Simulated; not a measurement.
## NiO2: the effect of functional

Crystal: NiO2.

```
Ni O
1.0
     2.48551   -1.43465    0.00000
     2.48551    1.43465    0.00000
    -1.63885    0.00000    4.61406
Ni O
1 2
Direct
  0.00000 0.00000 0.00000
  0.26200 0.26200 0.76900
  0.73800 0.73800 0.23100
```

The cell isn't the ideal one: volume scaled by 1.06.

Alike in all runs:

* Program: an electronic-structure code
* Task: single point
* Potentials or basis: all-electron LAPW, scalar-relativistic
* Cutoff: 400 eV (chosen from the basis error)
* Basis error allowed: 0.002 eV/atom
* k mesh: 11 × 11 × 6
* Occupations: fermi-dirac, width 0.05 eV
* Spin: collinear spin, ferromagnetic start
* Starting moments: [1.0, 0.0, 0.0] μB

Q: One run gave: gap on the mesh 0.57 eV; pressure -30.1 GPa; largest force 2.88 eV/Å. Which functional did it use?
A. LDA
B. PBEsol
C. r2SCAN

A: A.

| functional | gap on the mesh (eV) | pressure (GPa) | largest force (eV/Å) |
| --- | --- | --- | --- |
| LDA | 0.57 | -30.1 | 2.88 |
| PBEsol | 0.63 | -24.4 | 2.58 |
| r2SCAN | 1.08 | -25.5 | 2.69 |

Caveats: an odd mesh through Γ misses points on the zone boundary, where band edges often lie; forces of over 1 eV/Å show positions far from the minimum, so gaps and moduli don't describe the material at rest; the starting moments weren't kept.

Runs at the PBE level aren't shown here.

Wall times with 3 atoms in the input: LDA single point, 54 s; PBEsol single point, 67 s; r2SCAN single point, 84 s. They ran on 4 threads of Intel Xeon at 2.7 GHz. Launch command: `dft run input.yaml --threads 4 --pin off --max-ram 12288MiB --backend cpu --events-out ev --progress --plain --runs-dir out`. This isn't a like-for-like benchmark. The hosts were shared, so the times are rough. The program was a development build.
